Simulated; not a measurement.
NbPd$_{3}$ under strain

Method: DFT PBEsol, scalar-relativistic, plane waves, PAW. Run with 420 eV cutoff, 10×10×6 k-mesh, Gaussian smearing of 0.10 eV, no spin polarisation.

The relaxed crystal:

```yaml
crystal:
  lattice:
    - [3.87746, 0.00000, 0.00000]
    - [0.00000, 3.87746, 0.00000]
    - [0.00000, 0.00000, 7.96599]
  atoms:
    - { symbol: Nb, position: [0.00000, 0.00000, 0.00000] }
    - { symbol: Nb, position: [0.50000, 0.50000, 0.50000] }
    - { symbol: Pd, position: [0.00000, 0.50000, 0.25000] }
    - { symbol: Pd, position: [0.50000, 0.00000, 0.25000] }
    - { symbol: Pd, position: [0.50000, 0.50000, 0.00000] }
    - { symbol: Pd, position: [0.50000, 0.00000, 0.75000] }
    - { symbol: Pd, position: [0.00000, 0.50000, 0.75000] }
    - { symbol: Pd, position: [0.00000, 0.00000, 0.50000] }
```

Deformation: c alone is stretched, the rest of the cell is held and the atoms relax, all within the symmetry that the strain leaves. Energies are extrapolated to zero smearing.

| strain (%) | ΔE (meV/atom) | a (Å) | b (Å) | c (Å) |
| --- | --- | --- | --- | --- |
| -3.0 | 14.4 | 3.877 | 3.877 | 7.727 |
| -2.0 | 6.3 | 3.877 | 3.877 | 7.807 |
| -1.0 | 1.5 | 3.877 | 3.877 | 7.886 |
| +0.0 | 0.0 | 3.877 | 3.877 | 7.966 |
| +1.0 | 1.6 | 3.877 | 3.877 | 8.046 |
| +2.0 | 6.1 | 3.877 | 3.877 | 8.125 |
| +3.0 | 13.3 | 3.877 | 3.877 | 8.205 |

Q: What stiffness (1/V) d²E/dε² at zero strain does a cubic fit over all points give?

A: A cubic fit gives (1/V) d²E/dε² = 330 GPa at zero strain (the elastic constant along c at held a and b).

Cost: 7 of the runs behind this (PBEsol single point; inputs of 8 atoms) took 32 to 70 s of wall time each (median 49 s), on one thread of Arm Neoverse V1 or Arm Neoverse V2. Launch command: `dft run input.yaml --threads 1 --pin off --max-ram 2560MiB --backend cpu --events-out ev --progress --plain --runs-dir out`. The hosts were shared with other jobs. The program was a development build.
